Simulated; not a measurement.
**Formation energy of ThGe**

Method: LDA, scalar-relativistic; no spin polarisation; PAW, 420 eV, 10×10×10 k-mesh, Gaussian smearing of 0.05 eV. The datasets are the program's generated set soft_2.

The chain of runs began from a cell as deposited in COD, expanded in volume.

Symmetry: Fm-3m, No. 225, cubic system. Conventional cell: a = 5.976 Å, b = 5.976 Å, c = 5.976 Å, α = 90.00°, β = 90.00°, γ = 90.00°. Around Th (site symmetry m-3m) lie 6 Ge at 2.99 Å. Around Ge (site symmetry m-3m) lie 6 Th at 2.99 Å. (Shells end 15 % past the nearest neighbour.)

The elements were computed in their standard states with the same datasets, cutoff and functional (metals past bismuth relaxed, though not below 94.5 % of their measured volumes, the rest of the way estimated from pressure and bulk modulus). Total energies depend on the potentials used, so only differences within one code and one set of settings carry meaning.

Energy of the relaxed cell (2 atoms, smearing extrapolated to zero): -17089.596 eV. Elements, in eV/atom: Th -12872.385, Ge -4215.720.

Question: What is the formation energy?

Answer: [-17089.596 − (1 × -12872.385 + 1 × -4215.720)] / 2 = -0.75 eV/atom, or -72 kJ per mole of atoms.

The value is for 0 K, without zero-point energy. A negative value shows stability against the elements alone, not against other compounds or structures.

Scalar-relativistic only: spin–orbit splittings of the heavy atoms' levels are missing. The relaxed cell is 4 % smaller in volume than the cell of this structure in the Crystallography Open Database (27.72 Å³/atom, 2004).

Run time: the LDA single point behind this (2 atoms in its input) took 5.2 s (wall time) on 4 threads of Arm Neoverse N1, with a peak memory of 0.43 GiB. The command was `dft run input.yaml --threads 4 --pin off --max-ram 4096MiB --backend cpu --events-out ev --progress --plain --runs-dir out`. The host was shared with other jobs. The program was a development build.
